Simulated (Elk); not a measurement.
# AlP (F-43m) in Elk: a series of runs

The runs below take AlP through band structure, with LDA, PBEsol, TB-mBJ.

Everything below comes from runs of Elk 11.2.3 (patched build). Logs are shortened: lines on timing, memory, paths and dates and some standing lists are left out, and cuts for length are marked.

**Measured values to compare with.**

From a printed reference work, data compilation, for a bulk crystal of AlP at 4.2 K: band gap 2.505 eV (indirect).

The results are compared with them further down.

### 1 The structure

The structure is cubic, space group F-43m (No. 216). The conventional cell has a = 5.451 Å, b = 5.451 Å, c = 5.451 Å, α = 90.00°, β = 90.00°, γ = 90.00°. Around P (site symmetry -43m) lie 4 Al at 2.36 Å. Al (site symmetry -43m) has 4 P at 2.36 Å as nearest neighbours.

### 2 Band structure, LDA

File elk.in:

```
tasks
  0
  21

xctype
  3

rgkmax
  8.0

gmaxvr
  14.0

lmaxapw
  9

lmaxo
  8

nrmtscf
  1.5

nempty
  8

epspot
  1e-06

epsengy
  1e-05

maxscl
  120

stype
  3

swidth
  0.001837466

tforce
  .true.

plot1d
  10 80
  0.0 0.0 0.0
  0.5 0.0 0.5
  0.5 0.25 0.75
  0.375 0.375 0.75
  0.0 0.0 0.0
  0.5 0.5 0.5
  0.625 0.25 0.625
  0.5 0.25 0.75
  0.5 0.5 0.5
  0.375 0.375 0.75

sppath
  './'

avec
  0.00000000000 5.15044855267 5.15044855267
  5.15044855267 0.00000000000 5.15044855267
  5.15044855267 5.15044855267 0.00000000000

atoms
  2
  'P.in'
  1
  0.7500000000 0.7500000000 0.7500000000   0.000 0.000 0.000
  'Al.in'
  1
  0.0000000000 0.0000000000 0.0000000000   0.000 0.000 0.000

ngridk
  8 8 8
```

File P.in:

```
 'P'                                        : spsymb
 'phosphorus'                               : spname
  -15.0000                                  : spzn
   56461.71230                              : spmass
  0.516398E-06    2.0800    39.7177    400    : rminsp, rmt, rmaxsp, nrmt
   7                                        : nstsp
   1   0   1   2.00000  T                   : nsp, lsp, ksp, occsp, spcore
   2   0   1   2.00000  T
   2   1   1   2.00000  T
   2   1   2   4.00000  T
   3   0   1   2.00000  F
   3   1   1   1.00000  F
   3   1   2   2.00000  F
   1                                        : apword
    0.1500   0  F                           : apwe0, apwdm, apwve
   0                                        : nlx
  4    : nlorb
   0   2                                    : lorbl, lorbord
    0.1500   0  F                           : lorbe0, lorbdm, lorbve
    0.1500   1  F
   1   2                                    : lorbl, lorbord
    0.1500   0  F                           : lorbe0, lorbdm, lorbve
    0.1500   1  F
   0   2                                    : lorbl, lorbord
    0.1500   0  F                           : lorbe0, lorbdm, lorbve
   -0.5151   0  T
   2   2
    0.3000   0  F
    0.3000   1  F
```

File Al.in:

```
 'Al'                                       : spsymb
 'aluminium'                                : spname
  -13.0000                                  : spzn
   49184.33496                              : spmass
  0.554700E-06    2.0800    55.3437    400    : rminsp, rmt, rmaxsp, nrmt
   6                                        : nstsp
   1   0   1   2.00000  T                   : nsp, lsp, ksp, occsp, spcore
   2   0   1   2.00000  T
   2   1   1   2.00000  F
   2   1   2   4.00000  F
   3   0   1   2.00000  F
   3   1   1   1.00000  F
   1                                        : apword
    0.1500   0  F                           : apwe0, apwdm, apwve
   0                                        : nlx
  4    : nlorb
   0   2                                    : lorbl, lorbord
    0.1500   0  F                           : lorbe0, lorbdm, lorbve
    0.1500   1  F
   1   2                                    : lorbl, lorbord
    0.1500   0  F                           : lorbe0, lorbdm, lorbve
    0.1500   1  F
   1   2                                    : lorbl, lorbord
    0.1500   0  F                           : lorbe0, lorbdm, lorbve
   -2.5562   0  T
   2   2
    0.3000   0  F
    0.3000   1  F
```

Potentials or basis: APW+lo.

Launch:

```console
$ OMP_NUM_THREADS=2 elk
```

INFO.OUT:

```text
┌─────────────────────────┐
│ Elk code version 11.2.3 │
└─────────────────────────┘

All units are atomic (Hartree, Bohr, etc.)

┌─────────────────────────────────────────────────┐
│ Ground-state run starting from atomic densities │
└─────────────────────────────────────────────────┘

Lattice vectors :
   0.000000000       5.150448553       5.150448553
   5.150448553       0.000000000       5.150448553
   5.150448553       5.150448553       0.000000000

Reciprocal lattice vectors :
 -0.6099648645      0.6099648645      0.6099648645
  0.6099648645     -0.6099648645      0.6099648645
  0.6099648645      0.6099648645     -0.6099648645

Unit cell volume      :    273.2531366
Brillouin zone volume :   0.9077671220

Muffin-tin inner radius fraction :   0.1000000000E-01

Nuclei treated as point charges

Species : 1 (P)
 parameters loaded from : P.in
 name : phosphorus
 nuclear charge    :   -15.00000000
 electronic charge :    15.00000000
 atomic mass :    56461.71230
 muffin-tin radius :    2.080000000
 number of radial points in muffin-tin :    597
 inner part over the whole radius :   0.9942757176E-02
 number on inner part of muffin-tin    :    421
 approximate nuclear radius :   0.6081821256E-04
 number of mesh points to nuclear radius :    199
 atomic positions (lattice), magnetic fields (Cartesian) :
  1 :   0.00000000  0.00000000  0.00000000    0.00000000  0.00000000  0.00000000

Species : 2 (Al)
 parameters loaded from : Al.in
 name : aluminium
 nuclear charge    :   -13.00000000
 electronic charge :    13.00000000
 atomic mass :    49184.33496
 muffin-tin radius :    2.080000000
 number of radial points in muffin-tin :    597
 inner part over the whole radius :   0.9893666544E-02
 number on inner part of muffin-tin    :    420
 approximate nuclear radius :   0.5839653600E-04
 number of mesh points to nuclear radius :    195
 atomic positions (lattice), magnetic fields (Cartesian) :
  1 :   0.25000000  0.25000000  0.25000000    0.00000000  0.00000000  0.00000000

Total number of atoms per unit cell :    2
Total muffin-tin volume :    75.38910888
 ratio of muffin-tin to unit cell volume :   0.2758947612

Spin treatment :
 spin-unpolarised

Number of Bravais lattice symmetries :   48
Number of crystal symmetries         :   24
Crystal has no inversion symmetry
Complex Hermitian eigensolver will be used

k-point grid :      8     8     8
k-point offset :    0.000000000       0.000000000       0.000000000
k-point set is reduced with full crystal symmetry group
Total number of k-points :       43
[... 90 lines left out ...]
 total in muffin-tins        :    24.33234789
 total calculated charge     :    27.99840378
 total charge                :    28.00000000
 error                       :   0.1596221713E-02

┌─────────────────┐
│ Loop number : 2 │
└─────────────────┘

Energies :
 Fermi                       :     0.10265895173835
 sum of occupied eigenvalues :     -320.80583834166
 electron kinetic            :      583.97101558063
 core electron kinetic       :      512.17304149896
 Coulomb                     :     -1127.6772127050
 Coulomb potential           :     -849.73054602877
 nuclear-nuclear             :     -102.86437518737
 electron-nuclear            :     -1201.8539861971
 Madelung                    :     -702.81193969057
 xc potential                :     -55.046307893519
 exchange                    :     -37.707460574919
 correlation                 :     -2.1513885776762
 electron entropic           :    -0.39038827044744E-11
 total energy                :     -583.56504627693
[... 9 lines left out ...]
Charges :
 core                        :    14.00000000
 valence                     :    14.00000000
 interstitial                :    3.670295329
 muffin-tins (core leakage)
  species : 1 (P)
   atom 1                    :    13.33284631     (  0.6548998295E-03)
  species : 2 (Al)
   atom 1                    :    10.99685836     (  0.9790082977E-03)
 total in muffin-tins        :    24.32970467
 total calculated charge     :    27.99840392
 total charge                :    28.00000000
 error                       :   0.1596082230E-02

RMS change in Kohn-Sham potential (target) :   0.1025266885     (  0.1000000000E-05)
Absolute change in total energy (target)   :   0.3451754014     (  0.1000000000E-04)

[... 12 loops left out; their totals and residuals stand in TOTENERGY.OUT and RMSDVS.OUT ...]

┌──────────────────┐
│ Loop number : 15 │
└──────────────────┘

Energies :
 Fermi                       :     0.18300337443537
 sum of occupied eigenvalues :     -318.65457150894
 electron kinetic            :      584.06880960825
 core electron kinetic       :      512.42359246468
 Coulomb                     :     -1127.2490980634
 Coulomb potential           :     -850.14968508983
 nuclear-nuclear             :     -102.86437518737
 electron-nuclear            :     -1200.5912862530
 Madelung                    :     -702.17425551850
 xc potential                :     -52.573696027352
 exchange                    :     -37.645368024221
 correlation                 :     -2.1480922601800
 electron entropic           :    -0.47146351743200E-09
 total energy                :     -582.97374874004
[... 9 lines left out ...]
Charges :
 core                        :    14.00000000
 valence                     :    14.00000000
 interstitial                :    3.821963767
 muffin-tins (core leakage)
  species : 1 (P)
   atom 1                    :    13.11002189     (  0.6526904494E-03)
  species : 2 (Al)
   atom 1                    :    11.06801434     (  0.9386643744E-03)
 total in muffin-tins        :    24.17803623
 total calculated charge     :    27.99843893
 total charge                :    28.00000000
 error                       :   0.1561070779E-02

RMS change in Kohn-Sham potential (target) :   0.4602641615E-08 (  0.1000000000E-05)
Absolute change in total energy (target)   :   0.5021072639E-05 (  0.1000000000E-04)

Convergence targets achieved

┌──────────────────┐
│ Loop number : 16 │
└──────────────────┘

Energies :
 Fermi                       :     0.18300337119753
 sum of occupied eigenvalues :     -318.65457177153
 electron kinetic            :      584.06880934129
 core electron kinetic       :      512.42359227866
 Coulomb                     :     -1127.2490980376
 Coulomb potential           :     -850.14968507062
 nuclear-nuclear             :     -102.86437518737
 electron-nuclear            :     -1200.5912862265
 Madelung                    :     -702.17425550226
 xc potential                :     -52.573696042201
 exchange                    :     -37.645368024696
 correlation                 :     -2.1480922602229
 electron entropic           :    -0.47146326009372E-09
 total energy                :     -582.97374898167
[... 9 lines left out ...]
Charges :
 core                        :    14.00000000
 valence                     :    14.00000000
 interstitial                :    3.821963774
 muffin-tins (core leakage)
  species : 1 (P)
   atom 1                    :    13.11002189     (  0.6526904376E-03)
  species : 2 (Al)
   atom 1                    :    11.06801434     (  0.9386643699E-03)
 total in muffin-tins        :    24.17803623
 total calculated charge     :    27.99843893
 total charge                :    28.00000000
 error                       :   0.1561070765E-02

┌──────────────────────────────┐
│ Self-consistent loop stopped │
└──────────────────────────────┘

Warning : core states of species 1 leak from the muffin-tin :   0.6526904376E-03

Warning : core states of species 2 leak from the muffin-tin :   0.9386643699E-03

Wrote STATE.OUT

Forces :
 species :    1 (P)
  atom :    1
   Hellmann-Feynman          :     0.00000000   -0.00000000   -0.00000000
   IBS                       :    -0.00000000    0.00000000    0.00000000
   total force               :    -0.00000000   -0.00000000   -0.00000000
   total magnitude           :     0.00000000
 species :    2 (Al)
  atom :    1
   Hellmann-Feynman          :     0.00000000    0.00000000   -0.00000000
   IBS                       :     0.00000000   -0.00000000    0.00000000
   total force               :     0.00000000    0.00000000    0.00000000
   total magnitude           :     0.00000000
```

Run time: 26 s. Hardware: 2 threads of Arm Neoverse V1, shared host; peak memory 0.09 GiB.

What came out:

| Quantity | Value |
| --- | --- |
| Free energy | -15863.5239 eV |
| Band gap on the k mesh | 1.44 eV, indirect (least direct gap 3.14 eV) |
| Band gap along the path | 1.44 eV, indirect (least direct gap 3.14 eV) |

Levels at the corners of the path, in eV from the valence-band top:
```csv
point,band 4,band 5,band 6,band 7,band 8,band 9,band 10,band 11,band 12
Γ,-11.54,0.00,0.00,0.00,3.14,4.48,4.48,4.48,8.80
X,-9.16,-5.37,-2.13,-2.13,1.44,2.33,10.94,10.94,11.88
W,-9.11,-4.97,-3.23,-2.87,4.23,5.86,6.02,6.27,11.15
K,-9.19,-5.08,-3.48,-1.75,2.30,5.01,8.38,8.63,9.23
Γ,-11.54,0.00,0.00,0.00,3.14,4.48,4.48,4.48,8.80
L,-9.84,-5.60,-0.77,-0.77,2.68,4.73,4.73,8.09,11.47
U,-9.19,-5.08,-3.48,-1.75,2.30,5.01,8.38,8.63,9.23
W,-9.11,-4.97,-3.23,-2.87,4.23,5.86,6.02,6.27,11.15
L,-9.84,-5.60,-0.77,-0.77,2.68,4.73,4.73,8.09,11.47
K,-9.19,-5.08,-3.48,-1.75,2.30,5.01,8.38,8.63,9.23
```

Caveat: some core charge leaks from the spheres.

### 3 Band structure, PBEsol

Edit elk.in of step 2 so:

```diff
@@ -5,3 +5,3 @@
 xctype
-  3
+  22
```

P.in is that of step 2.

Al.in is that of step 2.

Potentials or basis: APW+lo.

Launch:

```console
$ OMP_NUM_THREADS=2 elk
```

Run time: 25 s. Hardware: 2 threads of Arm Neoverse V1, shared host; peak memory 0.09 GiB.

Results (log left out):

```yaml
Free_energy: -15889.0932 eV
Band_gap_on_the_k_mesh: 1.43 eV, indirect (least direct gap 3.24 eV)
Band_gap_along_the_path: 1.43 eV, indirect (least direct gap 3.24 eV)
```

Levels at the corners of the path, in eV from the valence-band top:
```tsv
point	band 4	band 5	band 6	band 7	band 8	band 9	band 10	band 11
Γ	-11.56	0.00	0.00	0.00	3.24	4.51	4.51	4.51
X	-9.17	-5.36	-2.13	-2.13	1.43	2.37	11.04	11.04
W	-9.12	-4.95	-3.24	-2.88	4.22	5.92	6.04	6.31
K	-9.20	-5.06	-3.49	-1.76	2.31	5.04	8.42	8.69
Γ	-11.56	0.00	0.00	0.00	3.24	4.51	4.51	4.51
L	-9.85	-5.60	-0.77	-0.77	2.75	4.75	4.75	8.11
U	-9.20	-5.06	-3.49	-1.76	2.31	5.04	8.42	8.69
W	-9.12	-4.95	-3.24	-2.88	4.22	5.92	6.04	6.31
L	-9.85	-5.60	-0.77	-0.77	2.75	4.75	4.75	8.11
K	-9.20	-5.06	-3.49	-1.76	2.31	5.04	8.42	8.69
```

Caveat: some core charge leaks from the spheres.

### 4 Band structure, TB-mBJ

Edit elk.in of step 3 so:

```diff
@@ -5,3 +5,3 @@
 xctype
-  22
+  100 208 12
 
@@ -25,5 +25,2 @@
 
-epspot
-  1e-06
-
 epsengy
@@ -40,3 +37,9 @@
 
-tforce
+mixtype
+  1
+
+beta0
+  0.15
+
+metagga
   .true.
```

P.in is that of step 3.

Al.in is that of step 3.

Launch:

```console
$ OMP_NUM_THREADS=2 elk
```

Run time: 65 s. Hardware: 2 threads of Arm Neoverse V1, shared host; peak memory 0.12 GiB.

The run converged. Its results:

```
Band gap on the k mesh  : 2.34 eV, indirect (least direct gap 4.29 eV)
Band gap along the path : 2.34 eV, indirect (least direct gap 4.29 eV)
```

Levels at the corners of the path, in eV from the valence-band top:
| point | band 4 | band 5 | band 6 | band 7 | band 8 | band 9 | band 10 | band 11 | band 12 |
| --- | --- | --- | --- | --- | --- | --- | --- | --- | --- |
| Γ | -11.28 | 0.00 | 0.00 | 0.00 | 4.48 | 5.17 | 5.17 | 5.17 | 9.09 |
| X | -9.01 | -4.99 | -1.95 | -1.95 | 2.34 | 3.13 | 12.09 | 12.09 | 12.23 |
| W | -8.97 | -4.60 | -2.93 | -2.55 | 4.86 | 6.50 | 6.66 | 7.16 | 12.17 |
| K | -9.04 | -4.71 | -3.14 | -1.60 | 3.15 | 5.65 | 9.11 | 9.23 | 10.12 |
| Γ | -11.28 | 0.00 | 0.00 | 0.00 | 4.48 | 5.17 | 5.17 | 5.17 | 9.09 |
| L | -9.65 | -5.18 | -0.71 | -0.71 | 3.64 | 5.40 | 5.40 | 9.28 | 11.68 |
| U | -9.04 | -4.71 | -3.14 | -1.60 | 3.15 | 5.65 | 9.11 | 9.23 | 10.12 |
| W | -8.97 | -4.60 | -2.93 | -2.55 | 4.86 | 6.50 | 6.66 | 7.16 | 12.17 |
| L | -9.65 | -5.18 | -0.71 | -0.71 | 3.64 | 5.40 | 5.40 | 9.28 | 11.68 |
| K | -9.04 | -4.71 | -3.14 | -1.60 | 3.15 | 5.65 | 9.11 | 9.23 | 10.12 |

Caveat: this is a model potential without an energy functional, so only levels have meaning; some core charge leaks from the spheres.

### 5 Overview

```tsv
level	epspot	tforce	mixtype	beta0	metagga	gap on the mesh (eV)
LDA	1e-06	yes	-	-	-	1.44
PBEsol	1e-06	yes	-	-	-	1.43
TB-mBJ	-	-	1	0.15	yes	2.34
```

Alike in all rows: task band structure; potentials or basis APW+lo; no spin polarisation; cell as given; k mesh 8 × 8 × 8; smearing fermi-dirac 0.05 eV; rgkmax 8.

On the cell as given the gap runs from 1.43 eV (PBEsol) to 2.34 eV (TB-mBJ).

Caveats: some core charge leaks from the spheres; this is a model potential without an energy functional, so only levels have meaning (some runs).

Compare energies only between runs with the same functional and basis.

### 6 How close it comes

Step 2. A measured gap of AlP is 2.505 eV (indirect; 4.2 K; a printed reference work, data compilation); the calculated 1.44 eV misses it by -1.07 eV. The value is that of LDA, without temperature or zero-point motion. Semilocal functionals fall short of measured gaps as a rule.

Step 3. Measured gap of AlP: 2.505 eV (indirect; 4.2 K; a printed reference work, data compilation). This calculation gives 1.43 eV (-1.07 eV). The value is that of PBEsol, without temperature or zero-point motion. Semilocal functionals fall short of measured gaps as a rule.

Step 4. Against the measured gap of AlP, 2.505 eV (indirect; 4.2 K; a printed reference work, data compilation), the calculated 2.34 eV is off by -0.16 eV. The value is that of TB-mBJ, without temperature or zero-point motion.
